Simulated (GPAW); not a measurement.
Runs of GPAW 26.7.0 on LiHg. Symmetry: Pm-3m, No. 221, cubic system. Conventional cell: a = 3.287 Å, b = 3.287 Å, c = 3.287 Å, α = 90.00°, β = 90.00°, γ = 90.00°. Around Hg (site symmetry m-3m) lie 8 Li at 2.85 Å. Li (site symmetry m-3m) is surrounded by 8 Hg at 2.85 Å. 

| level | potentials or basis | eigensolver | gap on the mesh (eV) | pressure (GPa) | relaxed volume (Å³/atom) |
| --- | --- | --- | --- | --- | --- |
| BLYP | PAW data sets generated in the run's folder for this functional, pw | davidson | none | 0.1 | 20.47 |
| revPBE | the program's PAW data sets (release 1.2.1) made for this functional, pw | - | none | 0.0 | 19.93 |
| RPBE | the program's PAW data sets (release 1.2.1) made for this functional, pw | - | none | 0.0 | 20.10 |
| PBEsol | PAW data sets generated in the run's folder for this functional, pw | - | none | 0.0 | (a) |

Alike in all rows: task relaxation of cell and atoms; no spin polarisation; cell relaxed; k mesh 8 × 8 × 8; cutoff (eV) 800; smearing fermi-dirac 0.05 eV.

Q: Fill in the values left out.

A: (a) 17.49.

Caveats: the real-space grid changes only in steps as the cell moves; the volume moved by over 15 % at a fixed basis, so the end points are rough (some runs).

A k mesh can miss the band edges, and the runs leave out spin-orbit coupling on Hg.

A gap of «none» marks a metal or a gap under the smearing width.

Wall-clock times with 2 atoms in the input: PBEsol cell relaxation, 61 s; revPBE cell relaxation, 79 s; RPBE cell relaxation, 80 s; BLYP cell relaxation, 88 s. They ran on one thread of Arm Neoverse V1. This isn't a like-for-like benchmark. The hosts were shared, so the times are rough.
